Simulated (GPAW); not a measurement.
# GaN (F-43m) in GPAW: notebook

Aim: see how the results for GaN move with the level of theory and the settings. Levels: BEEF-vdW, PBE, vdW-DF. Tasks: equation of state, band structure.

All numbers are computed with GPAW 26.7.0; they aren't measurements. Logs are shortened: lines on timing, memory, paths and dates and some standing lists are left out, and cuts for length are marked. The log counts tension as positive stress, the text compression.

**The experiment to reproduce.**

From a printed reference work, textbook, for a bulk crystal of GaN at 0 K: band gap 3.299 eV (direct).

The results are compared with them further down.

### 1 Starting point

Symmetry: F-43m, No. 216, cubic system. Conventional cell: a = 4.507 Å, b = 4.507 Å, c = 4.507 Å, α = 90.00°, β = 90.00°, γ = 90.00°. Around Ga (site symmetry -43m) lie 4 N at 1.95 Å. N (site symmetry -43m) is surrounded by 4 Ga at 1.95 Å.

The cell is a database's computed one.

### 2 Equation of state, BEEF-vdW

File run.py:

```python
from ase.eos import EquationOfState
from ase.io import Trajectory
from ase.spacegroup import crystal
from ase.units import GPa
from gpaw import GPAW, PW

# Ga 4a
# N 4d
atoms = crystal(['Ga', 'N'],
                basis=[[0.0, 0.0, 0.0],
                       [0.25, 0.25, 0.75]],
                spacegroup=216, setting=1,  # F-43m
                cellpar=[4.50700122, 4.50700122, 4.50700122, 90.0, 90.0, 90.0],
                primitive_cell=True)

traj = Trajectory('eos.traj', 'w')
volumes, energies = [], []
for x in [0.94, 0.96, 0.98, 1.0, 1.02, 1.04, 1.06]:
    a = atoms.copy()
    a.set_cell(atoms.cell * x**(1 / 3), scale_atoms=True)
    calc = GPAW(mode=PW(800),
                xc={'name': 'BEEF-vdW', 'backend': 'libvdwxc'},
                kpts={'size': (10, 10, 10), 'gamma': True},
                occupations={'name': 'fermi-dirac', 'width': 0.05},
                nbands=11,
                convergence={'density': 1e-05, 'energy': 1e-05},
                maxiter=150,
                txt=f'eos-{x:.2f}.txt')
    a.calc = calc
    energies.append(a.get_potential_energy(force_consistent=True))
    volumes.append(a.get_volume())
    calc.write(f'eos-{x:.2f}.gpw')
    traj.write(a)
    print(f'{x:.2f} {volumes[-1]:10.4f} A^3 {energies[-1]:14.6f} eV', flush=True)

v0, e0, B = EquationOfState(volumes, energies, eos='birchmurnaghan').fit()
print(f'V0 = {v0:.4f} A^3, E0 = {e0:.6f} eV, B0 = {B / GPa:.2f} GPa')
```

Potentials or basis: GPAW PAW data sets (gpaw-data 1.2.1), pw.

The run is started by

```sh
$ OMP_NUM_THREADS=1 python run.py
```

Log:

```text
__  _  _
 | _ |_)|_||  |
 |__||  | ||/\| - 26.7.0

Input parameters:
  mode=PW(ecut=800.0),
  convergence={'density': 1e-05, 'energy': 1e-05},
  kpts=MonkhorstPack(size=(10, 10, 10), gamma=True),
  maxiter=150,
  nbands=11,
  occupations=Occupations(name='fermi-dirac', width=0.05),
  xc=XC(name='BEEF-vdW', backend='libvdwxc')

Diagonalizing LCAO Hamiltonian
Converting LCAO to pw mode

                 N

       Ga

Atoms  # Å, Bohr magnetons
|   | symbol |        x |        y |        z |    initial magnetic moments |
|---|--------|----------|----------|----------|-----------------------------|
| 0 |     Ga | 0.000000 | 0.000000 | 0.000000 | ( 0.0000,  0.0000,  0.0000) |
| 1 |      N | 3.311247 | 3.311247 | 3.311247 | ( 0.0000,  0.0000,  0.0000) |

Unit cell  # Å
| periodic |        x |        y |        z |  lengths |    angles |
|----------|----------|----------|----------|----------|-----------|
|      yes | 0.000000 | 2.207498 | 2.207498 | 3.121873 | 60.000000 |
|      yes | 2.207498 | 0.000000 | 2.207498 | 3.121873 | 60.000000 |
|      yes | 2.207498 | 2.207498 | 0.000000 | 3.121873 | 60.000000 |

Number of symmetries: 24
Symmetry operations  # r_c * U_cc + t_c -> r_c
|    | kind |            matrix            |
|----|------|------------------------------|
|  0 |  E   |  1, 0, 0,  0, 1, 0,  0, 0, 1 |
|  1 |  σ   |  1, 0, 0,  0, 0, 1,  0, 1, 0 |
|  2 |  σ   |  1, 0,-1,  0, 1,-1,  0, 0,-1 |
|  3 |  C3  |  1, 0,-1,  0, 0,-1,  0, 1,-1 |
|  4 |  C3  |  1,-1, 0,  0,-1, 1,  0,-1, 0 |
|  5 |  σ   |  1,-1, 0,  0,-1, 0,  0,-1, 1 |
|  6 |  σ   |  0, 1, 0,  1, 0, 0,  0, 0, 1 |
|  7 |  C3  |  0, 1, 0,  0, 0, 1,  1, 0, 0 |
|  8 |  C2  |  0, 1,-1,  1, 0,-1,  0, 0,-1 |
|  9 |  S4  |  0, 1,-1,  0, 0,-1,  1, 0,-1 |
| 10 |  C3  |  0, 0, 1,  1, 0, 0,  0, 1, 0 |
| 11 |  σ   |  0, 0, 1,  0, 1, 0,  1, 0, 0 |
| 12 |  S4  |  0, 0,-1,  1, 0,-1,  0, 1,-1 |
| 13 |  C3  |  0, 0,-1,  0, 1,-1,  1, 0,-1 |
| 14 |  S4  |  0,-1, 1,  1,-1, 0,  0,-1, 0 |
| 15 |  C2  |  0,-1, 1,  0,-1, 0,  1,-1, 0 |
| 16 |  C3  |  0,-1, 0,  1,-1, 0,  0,-1, 1 |
| 17 |  S4  |  0,-1, 0,  0,-1, 1,  1,-1, 0 |
| 18 |  S4  | -1, 1, 0, -1, 0, 1, -1, 0, 0 |
| 19 |  C3  | -1, 1, 0, -1, 0, 0, -1, 0, 1 |
| 20 |  C3  | -1, 0, 1, -1, 1, 0, -1, 0, 0 |
| 21 |  S4  | -1, 0, 1, -1, 0, 0, -1, 1, 0 |
| 22 |  σ   | -1, 0, 0, -1, 1, 0, -1, 0, 1 |
| 23 |  C2  | -1, 0, 0, -1, 0, 1, -1, 1, 0 |

BZ-sampling:
  Number of BZ points: 1000
  Number of IBZ points: 47

  Monkhorst-Pack size: [10, 10, 10]
  Monkhorst-Pack shift: [0.05, 0.05, 0.05]

K-points  # in reciprocal-cell coordinates
|     |                                coordinates |     weight |
|-----|--------------------------------------------|------------|
|   0 | (  0.00000000,   0.00000000,   0.00000000) | 0.00100000 |
|   1 | (  0.10000000,   0.10000000,   0.00000000) | 0.00600000 |
|   2 | (  0.10000000,   0.10000000,   0.10000000) | 0.00800000 |
|   3 | (  0.20000000,   0.10000000,   0.10000000) | 0.01200000 |
|   4 | (  0.20000000,   0.20000000,   0.00000000) | 0.00600000 |
|   5 | (  0.20000000,   0.20000000,   0.10000000) | 0.02400000 |
|   6 | (  0.20000000,   0.20000000,   0.20000000) | 0.00800000 |
|   7 | (  0.30000000,   0.20000000,   0.10000000) | 0.02400000 |
|   8 | (  0.30000000,   0.20000000,   0.20000000) | 0.02400000 |
|   9 | (  0.30000000,   0.30000000,   0.00000000) | 0.00600000 |
| ... |                                            |            |
|  46 | (  0.50000000,   0.50000000,   0.50000000) | 0.00400000 |

Plane wave coefficients: 1117
Cutoff: 800.0 eV

Spin-components: 1 (collinear spins)
Bands:           11
Projectors:      10
Spin-degeneracy: 2
Datatype:        complex128

Parallelization:
  kpt:    1
  domain: 1
  band:   1

Density:
  Valence electrons: 8.0
  Components: 1
  Grid points: [21 21 21]
  Charge: 0.0  # |e|

Potential:
  Grid points: [21 21 21]

species:
  Ga:
    name:    Gallium
    Z:       31.0
    valence: 3
    core:    28
    charge:  0.0  # [|e|]
    compensation charges:
      type: gauss
      rc: 0.37  # [Å]
      lmax: 2
    cutoffs:
      filter: 2.06  # [Å]
      core: 4.17  # [Å]
    projectors
    | kind |    occ | energy [eV] | rcut [Å] |
    |------|--------|-------------|----------|
    |   4s |  2.000 |      -8.945 |    1.164 |
    |   4p |  1.000 |      -2.580 |    1.164 |
    |    s |        |      18.266 |    1.164 |
    |    p |        |      24.631 |    1.164 |
    |    d |        |       0.000 |    1.164 |

    Using partial waves for Ga as LCAO basis

  N:
    name:    Nitrogen
    Z:       7.0
    valence: 5
    core:    2
    charge:  0.0  # [|e|]
    compensation charges:
      type: gauss
      rc: 0.18  # [Å]
      lmax: 2
    cutoffs:
      filter: 1.11  # [Å]
      core: 0.96  # [Å]
    projectors
    | kind |    occ | energy [eV] | rcut [Å] |
    |------|--------|-------------|----------|
    |   2s |  2.000 |     -18.583 |    0.603 |
    |   2p |  3.000 |      -7.089 |    0.529 |
    |    s |        |       8.629 |    0.603 |
    |    p |        |      20.123 |    0.529 |
    |    d |        |       0.000 |    0.577 |

    Using partial waves for N as LCAO basis

Reference energy: -54366.393033  # eV

eigensolver:
  PPCG
  Converge bands: occupied
  niter=2

density mixing:
  MSR1-Mixer
  Pratt-step length: 0.05
  Maximum mixing coefficient: 0.75
  Old densities: 10
  SVD Regularization: 0.005
  Good broyden scale: 1.0
  Trust region scale: 1.0
  Backstep threshold: 4.0
  History deletion threshold: 6.0
  Fourier metric: weight=20.0, sigma=0.015

occupation numbers:
  Fermi-Dirac:
    width: 0.0500  # eV

poisson solver:
  ecut: 6400.0  # eV

xc functional:
  name: vdW-BEEF with libvdwxc
  Mode: serial
  Semilocal: BEEVDW with 2 nearest neighbor stencil
  Corresponding non-local functional: vdW-DF2
  Local blocksize: 42 x 42 x 42
  PAW datasets: PBE

convergence criteria:
- Maximum integral of absolute [dens]ity change: 1e-05 electrons / valence electron
- Maximum [total energy] change in last 3 cyles: 1e-05 eV / valence electron
- Maximum integral of absolute [eigenst]ate change: 4e-08 eV^2 / valence electron
maximum number of iterations: 150

SCF iterations
|iter     | |      energy | eigst |  dens |
|---------|-|-------------|-------|-------|
|iter:   1| | -103.085238 | -0.19 |       |
|iter:   2| | -102.519799 | -2.00 | -0.54 |
|iter:   3| | -100.870598 | -0.62 | -0.59 |
|iter:   4| | -100.869036 | -3.06 | -1.30 |
|iter:   5| | -100.871674 | -3.28 | -1.56 |
|iter:   6| | -100.871710 | -5.24 | -2.78 |
|iter:   7| | -100.871735c| -5.57 | -3.15 |
|iter:   8| | -100.871736c| -7.15 | -4.08 |
|iter:   9| | -100.871736c| -8.34c| -4.85 |
|iter:  10| | -100.871736c| -7.81c| -5.44c|

Converged in 10 steps
Energy contributions relative to reference atoms: (reference = -54366.393033)

Energy contributions:
  Kinetic:          49.748062
  Coulomb:         -43.140258
  Zero:              0.158442
  External:          0.000000
  Xc:             -107.637982
  Entropy:          -0.000000
  Spinorbit:         0.000000
  ----------------------------
  Free energy:    -100.871736
  Extrapolated:   -100.871736

dipole moment: (-9.940089, -9.940089, -9.940089)  # |e|*Ang

Fermi level: 7.846
Eigenvalues  # (at kpt = [0.000, 0.000, 0.000])
| band index |      eig [eV] | occ [0-2] |
|------------|---------------|-----------|
|          0 |        -9.410 |     2.000 |
|          1 |         6.930 |     2.000 |
|          2 |         6.930 |     2.000 |
|          3 |         6.930 |     2.000 |
|          4 |         9.321 |     0.000 |
|          5 |        17.914 |     0.000 |
|          6 |        17.914 |     0.000 |
|          7 |        17.914 |     0.000 |
|          8 |        25.639 |     0.000 |
|          9 |        25.669 |     0.000 |
|         10 |        25.753 |     0.000 |

Gap: 2.391 eV
Transition (v -> c):
  (s=0, k=0, n=3, [0.00, 0.00, 0.00]) -> (s=0, k=0, n=4, [0.00, 0.00, 0.00])
No difference between direct/indirect transitions
# Writing to eos-0.94.gpw (mode='')
```

Run time: 1.9 min. Hardware: 1 thread of Arm Neoverse V1, shared host; peak memory 0.28 GiB.

What came out:

- Equilibrium volume: 12.25 Å³/atom (rough: see the caveat)
- Bulk modulus: 175 GPa (rough)

Energy against volume, from the lowest point:
| volume (Å³/atom) | energy (meV/atom) |
| --- | --- |
| 10.757 | 127.78 |
| 10.986 | 87.66 |
| 11.215 | 56.27 |
| 11.444 | 32.57 |
| 11.673 | 15.76 |
| 11.902 | 5.01 |
| 12.131 | 0.00 |

Caveat: the data sets keep Ga 3d, Li 1s and Be 1s frozen, and some such compounds lay over 1.5 % in volume off other programs; the minimum lies near or beyond the end of the volumes run; the PAW data sets were made with another functional, which shifts forces and pressure a little.

### 3 Band structure, PBE

File run.py:

```python
from ase.dft.bandgap import bandgap
from ase.io import read, write
from gpaw import GPAW

atoms = read('POSCAR')

calc = GPAW(mode='lcao',
            h=0.2,
            basis='szp(dzp)',
            xc='PBE',
            kpts={'size': (10, 10, 10), 'gamma': True},
            occupations={'name': 'fermi-dirac', 'width': 0.05},
            convergence={'density': 1e-05, 'energy': 1e-05},
            maxiter=150,
            txt='gpaw.txt')
atoms.calc = calc
energy = atoms.get_potential_energy()
forces = atoms.get_forces()
calc.write('gs.gpw')
write('result.traj', atoms)
print(f'Energy: {energy:.6f} eV')
print('Forces (eV/A):')
print(forces.round(4))
print('Fermi level:', round(calc.get_fermi_level(), 4), 'eV')
print(f'Gap: {bandgap(calc)[0]:.4f} eV, direct: {bandgap(calc, direct=True)[0]:.4f} eV')

path = atoms.cell.bandpath('GXWKGLUWLK,UX', npoints=100, eps=1e-4)
bs_calc = calc.fixed_density(kpts=path, symmetry='off', txt='bands.txt')
bs = bs_calc.band_structure()
bs.write('bs.json')
print(f'Gap on the path: {bandgap(bs_calc)[0]:.4f} eV')
```

File POSCAR:

```
GaN
1.0
    0.0000000000      2.2535006075      2.2535006075
    2.2535006075      0.0000000000      2.2535006075
    2.2535006075      2.2535006075      0.0000000000
Ga N
1 1
Direct
    0.0000000000      0.0000000000      0.0000000000
    0.2500000000      0.2500000000      0.2500000000
```

Potentials or basis: GPAW PAW data sets (gpaw-data 1.2.1), lcao:szp(dzp).

The run is started by

```sh
$ OMP_NUM_THREADS=1 python run.py
```

It took 70 s on 1 thread of Arm Neoverse V1, shared host; peak memory 0.15 GiB.

The run converged, but some of its settings lie outside the range that counts as converged, so its numbers aren't taken as properties of the crystal.

What came out:

- Free energy: -10.2518 eV
- Band gap on the k mesh: 2.05 eV, direct
- Band gap along the path: 2.05 eV, direct

Caveat: the real-space grid adds noise to forces; the basis of atomic orbitals isn't converged, which shifts pressures, moduli and gaps.

### 4 Band structure, vdW-DF, spin-orbit coupling, no magnetisation

File run.py:

```python
import numpy as np
from ase.dft.bandgap import bandgap
from ase.io import write
from ase.spacegroup import crystal
from gpaw import GPAW, PW
from gpaw.spinorbit import soc_eigenstates

# Ga 4a
# N 4d
atoms = crystal(['Ga', 'N'],
                basis=[[0.0, 0.0, 0.0],
                       [0.25, 0.25, 0.75]],
                spacegroup=216, setting=1,  # F-43m
                cellpar=[4.50700122, 4.50700122, 4.50700122, 90.0, 90.0, 90.0],
                primitive_cell=True)

calc = GPAW(mode=PW(800),
            xc={'name': 'vdW-DF', 'backend': 'libvdwxc'},
            kpts={'size': (10, 10, 10), 'gamma': True},
            occupations={'name': 'fermi-dirac', 'width': 0.05},
            nbands=11,
            convergence={'density': 1e-05, 'energy': 1e-05},
            maxiter=150,
            txt='gpaw.txt')
atoms.calc = calc
energy = atoms.get_potential_energy()
forces = atoms.get_forces()
calc.write('gs.gpw')
write('result.traj', atoms)
print(f'Energy: {energy:.6f} eV')
print('Forces (eV/A):')
print(forces.round(4))
print('Fermi level:', round(calc.get_fermi_level(), 4), 'eV')
print(f'Gap: {bandgap(calc)[0]:.4f} eV, direct: {bandgap(calc, direct=True)[0]:.4f} eV')

path = atoms.cell.bandpath('GXWKGLUWLK,UX', npoints=80, eps=1e-4)
bs_calc = calc.fixed_density(kpts=path, symmetry='off', nbands=19,
                             convergence={'bands': 'CBM+6.0', 'eigenstates': 1e-6}, txt='bands.txt')
bs = bs_calc.band_structure()
bs.write('bs.json')
print(f'Gap on the path: {bandgap(bs_calc)[0]:.4f} eV')

soc = soc_eigenstates(bs_calc, theta=0, phi=0)
np.savetxt('soc_bands.dat', soc.eigenvalues(), fmt='%.4f')
mesh = soc_eigenstates('gs.gpw', theta=0, phi=0)
np.savetxt('soc_mesh.dat', mesh.eigenvalues(), fmt='%.4f')
print('Fermi level with spin-orbit coupling:', round(mesh.fermi_level, 4), 'eV')
```

Potentials or basis: GPAW PAW data sets (gpaw-data 1.2.1), pw.

The run is started by

```sh
$ OMP_NUM_THREADS=1 python run.py
```

gpaw.txt:

```text
__  _  _
 | _ |_)|_||  |
 |__||  | ||/\| - 26.7.0

Input parameters:
  mode=PW(ecut=800.0),
  convergence={'density': 1e-05, 'energy': 1e-05},
  kpts=MonkhorstPack(size=(10, 10, 10), gamma=True),
  maxiter=150,
  nbands=11,
  occupations=Occupations(name='fermi-dirac', width=0.05),
  xc=XC(name='vdW-DF', backend='libvdwxc')

Diagonalizing LCAO Hamiltonian
Converting LCAO to pw mode

                  N

       Ga

Atoms  # Å, Bohr magnetons
|   | symbol |        x |        y |        z |    initial magnetic moments |
|---|--------|----------|----------|----------|-----------------------------|
| 0 |     Ga | 0.000000 | 0.000000 | 0.000000 | ( 0.0000,  0.0000,  0.0000) |
| 1 |      N | 3.380251 | 3.380251 | 3.380251 | ( 0.0000,  0.0000,  0.0000) |

Unit cell  # Å
| periodic |        x |        y |        z |  lengths |    angles |
|----------|----------|----------|----------|----------|-----------|
|      yes | 0.000000 | 2.253501 | 2.253501 | 3.186931 | 60.000000 |
|      yes | 2.253501 | 0.000000 | 2.253501 | 3.186931 | 60.000000 |
|      yes | 2.253501 | 2.253501 | 0.000000 | 3.186931 | 60.000000 |

[... 175 lines left out ...]
|iter:  10| |  -51.014746c| -8.66c| -5.64c|

Converged in 10 steps
Energy contributions relative to reference atoms: (reference = -54372.123966)

Energy contributions:
  Kinetic:          38.063233
  Coulomb:         -33.362788
  Zero:              0.131762
  External:          0.000000
  Xc:              -55.846954
  Entropy:          -0.000000
  Spinorbit:         0.000000
  ----------------------------
  Free energy:     -51.014746
  Extrapolated:    -51.014746

dipole moment: (-10.198475, -10.198475, -10.198475)  # |e|*Ang

Fermi level: 7.432
Eigenvalues  # (at kpt = [0.000, 0.000, 0.000])
| band index |      eig [eV] | occ [0-2] |
|------------|---------------|-----------|
|          0 |        -9.348 |     2.000 |
|          1 |         6.435 |     2.000 |
|          2 |         6.435 |     2.000 |
|          3 |         6.435 |     2.000 |
|          4 |         8.435 |     0.000 |
|          5 |        16.960 |     0.000 |
|          6 |        16.960 |     0.000 |
|          7 |        16.960 |     0.000 |
|          8 |        24.514 |     0.000 |
|          9 |        24.854 |     0.000 |
|         10 |        25.006 |     0.000 |

Gap: 1.999 eV
Transition (v -> c):
  (s=0, k=0, n=3, [0.00, 0.00, 0.00]) -> (s=0, k=0, n=4, [0.00, 0.00, 0.00])
No difference between direct/indirect transitions

Forces  # eV/Ang
|       x |        y |       z |
|---------|----------|---------|
| 0.00000 | -0.00000 | 0.00000 |  # Ga   0
| 0.00000 | -0.00000 | 0.00000 |  # N    1

# Writing to gs.gpw (mode='')
```

stdout:

```text
Energy: -51.014746 eV
Forces (eV/A):
[[ 0. -0.  0.]
 [ 0. -0.  0.]]
Fermi level: 7.4316 eV
Gap: 1.9992 eV, direct: 1.9992 eV
Gap on the path: 1.9992 eV
Fermi level with spin-orbit coupling: 7.4392 eV
```

Run time: 32 s. Hardware: 1 thread of Arm Neoverse V1, shared host; peak memory 0.26 GiB.

What came out:

| Property | Result |
| --- | --- |
| Free energy | -51.0147 eV |
| Band gap on the k mesh | 1.99 eV, direct |
| Band gap along the path | 1.99 eV, direct |

Levels at the corners of the path, in eV from the valence-band top:
```
point  band 5  band 6  band 7  band 8  band 9  band 10  band 11  band 12
    Γ    0.00    0.00    0.00    0.00    1.99     1.99    10.29    10.29
    X   -2.63   -2.63   -2.58   -2.58    3.64     3.64     6.89     6.89
    W   -3.68   -3.67   -3.50   -3.45    6.47     6.48     8.52     8.53
    K   -4.17   -4.13   -2.10   -2.10    5.28     5.28     8.04     8.04
    Γ    0.00    0.00    0.00    0.00    1.99     1.99    10.29    10.29
    L   -0.96   -0.96   -0.92   -0.92    4.89     4.89     8.99     8.99
    U   -4.17   -4.13   -2.10   -2.10    5.28     5.28     8.04     8.04
    W   -3.68   -3.67   -3.50   -3.45    6.47     6.48     8.52     8.53
    L   -0.96   -0.96   -0.92   -0.92    4.89     4.89     8.99     8.99
    K   -4.17   -4.13   -2.10   -2.10    5.28     5.28     8.04     8.04
    U   -4.17   -4.13   -2.10   -2.10    5.28     5.28     8.04     8.04
    X   -2.63   -2.63   -2.58   -2.58    3.64     3.64     6.89     6.89
```

Caveat: spin-orbit coupling was added after a scalar SCF, so levels and gaps hold it while energy, forces, pressure and moments don't; this program's spin-orbit splittings come out too wide for heavy elements; the PAW data sets were made with another functional, which shifts forces and pressure a little.

### 5 Comparison with measurements

Step 4. A measured gap of GaN is 3.299 eV (direct; 0 K; a printed reference work, textbook); the calculated 1.99 eV misses it by -1.31 eV. The value is that of vdW-DF, without temperature or zero-point motion. The cell is a database's relaxed one, not the measured one, which moves gaps too.
